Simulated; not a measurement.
How much does the functional matter for the cell of SrBi$_{2}$O$_{6}$?

The starting cell is an entry of the Crystallography Open Database (2014):

```
Sr Bi O
1.0
     5.54060    0.00000    0.00000
    -2.77030    4.79830    0.00000
     0.00000    0.00000    5.34000
Sr Bi O
1 2 6
Direct
  0.00000 0.00000 0.00000
  0.33333 0.66667 0.50000
  0.66667 0.33333 0.50000
  0.62780 0.00000 0.27640
  0.00000 0.62780 0.27640
  0.37220 0.37220 0.27640
  0.00000 0.37220 0.72360
  0.37220 0.00000 0.72360
  0.62780 0.62780 0.72360
```

Atoms and cell were relaxed at zero pressure with plane-wave PAW DFT (one set of PAW datasets, made under PBE, for all functionals; 420 eV, r2SCAN 500 eV; 6×6×6 Γ-centred mesh, fermi-dirac occupations of width 0.020 eV; no spin polarisation, no spin-orbit coupling, no dispersion correction), keeping the symmetry (P-31m, No. 162).

Q: What cells and energies do LDA, PBEsol, PBE, r2SCAN give?

A: The relaxed conventional cells:

| functional | a (Å) | c (Å) | volume (Å³/atom) | formation energy (eV/atom) |
| --- | --- | --- | --- | --- |
| LDA | 5.530 | 5.221 | 15.36 | -1.635 |
| PBEsol | 5.571 | 5.343 | 15.96 | -1.422 |
| PBE | 5.639 | 5.438 | 16.64 | -1.354 |
| r2SCAN | 5.572 | 5.368 | 16.04 | -1.486 |
| the entry | 5.541 | 5.340 | 15.77 | – |

LDA gives the smallest volume and PBE the largest, 8.3 % more, the usual order, since LDA overbinds and PBE's gradient terms loosen the lattice. Against the entry's volume: LDA -2.6 %, PBEsol +1.2 %, PBE +5.5 %, r2SCAN +1.7 %; PBEsol and r2SCAN come about as near. The axis c stretches most from LDA to PBE (4.1 %), so it is the softest direction. The formation energies span 0.28 eV an atom, lowest under LDA.

Caveats: each relaxation keeps the start's symmetry, so a distorted cell may lie lower; computed cells are at 0 K with fixed nuclei, while the entry holds thermal expansion, often some tenths of a per cent in volume and more in soft crystals; no spin-orbit coupling, which moves formation energies of heavy elements; formation energies are at zero smearing against the elements' usual phases under the same functional, gases as free molecules, uncorrected.

Cost: 5 timed runs behind this (inputs of 9 atoms) took 23 to 39 s of wall time each (median 28 s), on 4 threads of Arm Neoverse V2. Launch command: `dft run input.yaml --threads 4 --pin off --max-ram 10240MiB --backend cpu --events-out ev --progress --plain --runs-dir out`. The hosts were shared, so the times are rough. The program was a development build.
